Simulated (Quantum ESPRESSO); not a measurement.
The system is MnAu.

```
Au Mn
1.0
     3.18872    0.00000    0.00000
     0.00000    3.18872    0.00000
     0.00000    0.00000    3.30986
Au Mn
1 1
Direct
  0.00000 0.00000 0.00000
  0.50000 0.50000 0.50000
```

The cell comes from a database or a generator and needn't be the stable form of this composition.

Base run:

* Program: Quantum ESPRESSO 7.5
* Functional: PBEsol
* Potentials or basis: GBRV 1.5 PBEsol
* Cutoff: 612 eV
* Density cutoff: 4898 eV
* k mesh: 8 × 8 × 8
* Occupations: fermi-dirac, width 0.05 eV
* Spin: collinear spin, ferromagnetic start
* Starting moments: [0.0, 4.0] μB
* Hubbard terms: Au d U = 5 eV, Mn d U = 5 eV

Its results: band gap on the k mesh none (metal or under the smearing width); pressure 6.9 GPa; net moment 4.74 μB per cell; site moments Au +0.03; Mn +4.53 μB.

Task: The run is repeated on the same cell with these changes: hubbard terms from Au d U = 5 eV, Mn d U = 5 eV to Au d U = 6 eV, Mn d U = 6 eV. What comes out?

Result: Band gap on the k mesh none (metal or under the smearing width); pressure 9.0 GPa; net moment 4.78 μB per cell; site moments Au +0.02; Mn +4.58 μB.

Caveats: the U is typed as a test and isn't derived for this compound.

Timing: two timed runs behind this (PBEsol+U single point; inputs of 2 atoms) took 34 s of wall time each, on 2 MPI ranks of Arm Neoverse V2. Launch command: `OMP_NUM_THREADS=1 mpirun -n 2 pw.x -nk 2 -in pw.in > pw.out`. The hosts were shared with other jobs.
